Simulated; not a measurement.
# Relaxing Cs2HgF4

Method: DFT PBE, scalar-relativistic, plane waves, PAW. Cutoff 420 eV, Γ-centred k mesh, Gaussian smearing, no spin polarisation in the final step.

The start is a database structure of Cs2HgF4, space group I4/mmm (No. 139).

```xyz
7
Lattice="-2.3259 2.3259 7.2483 2.3259 -2.3259 7.2483 2.3259 2.3259 -7.2483" Properties=species:S:1:pos:R:3 pbc="T T T"
Cs    0.0000    0.0000    5.1699
Cs    0.0000    0.0000    9.3267
Hg    0.0000    0.0000    0.0000
F     0.0000    0.0000    2.2522
F     0.0000    0.0000   12.2444
F     2.3259    0.0000    0.0000
F     0.0000    2.3259    0.0000
```

Steps on the 8×8×8 mesh (7 atoms). 6 of 11 steps are shown, and the free energy counts from the last. Trial steps that were taken back and renewals of the plane-wave basis can be among the rows.

```tsv
step	ΔF (meV/atom)	V (Å³/atom)	P (GPa)	largest force component (eV/Å)
1	7.2	22.41	1.99	0.136
2	5.4	23.83	-0.62	0.131
3	3.2	23.49	-0.10	0.058
7	0.2	23.49	0.24	0.002
9	0.0	23.65	0.05	0.005
11	0.0	23.70	0.01	0.001
```

A final relaxation ran on a 8×8×8 mesh. The relaxed crystal, I4/mmm (No. 139):

```cif
data_structure
_symmetry_space_group_name_H-M 'I4/mmm'
_symmetry_Int_Tables_number 139
_cell_length_a 4.7663
_cell_length_b 4.7663
_cell_length_c 14.6064
_cell_angle_alpha 90.000
_cell_angle_beta 90.000
_cell_angle_gamma 90.000
_cell_volume 331.82
loop_
_atom_site_label
_atom_site_type_symbol
_atom_site_symmetry_multiplicity
_atom_site_Wyckoff_symbol
_atom_site_fract_x
_atom_site_fract_y
_atom_site_fract_z
_atom_site_occupancy
Cs1 Cs 4 e 0.00000 0.00000 0.35782 1
Hg1 Hg 2 a 0.00000 0.00000 0.00000 1
F1 F 4 e 0.00000 0.00000 0.15424 1
F2 F 4 c 0.50000 0.00000 0.00000 1
```

For Cs2HgF4, the volume per atom is 23.70 Å³ and the density is 5.43 g/cm³. The energy over the elements is -2.195 eV/atom and the gap on the 8×8×8 mesh is 2.15 eV.

Formation energies are uncorrected and refer to the elements' standard structures at the same level (F₂ as a molecule).

The final run used a 8×8×8 mesh on its 7-atom cell and 0.02 eV smearing. Spin–orbit coupling is left out.

A structure relaxed within its symmetry needn't be a true minimum.

Cost: 2 runs of about 4.9 core-minutes in all, on Arm Neoverse V2 (shared hosts).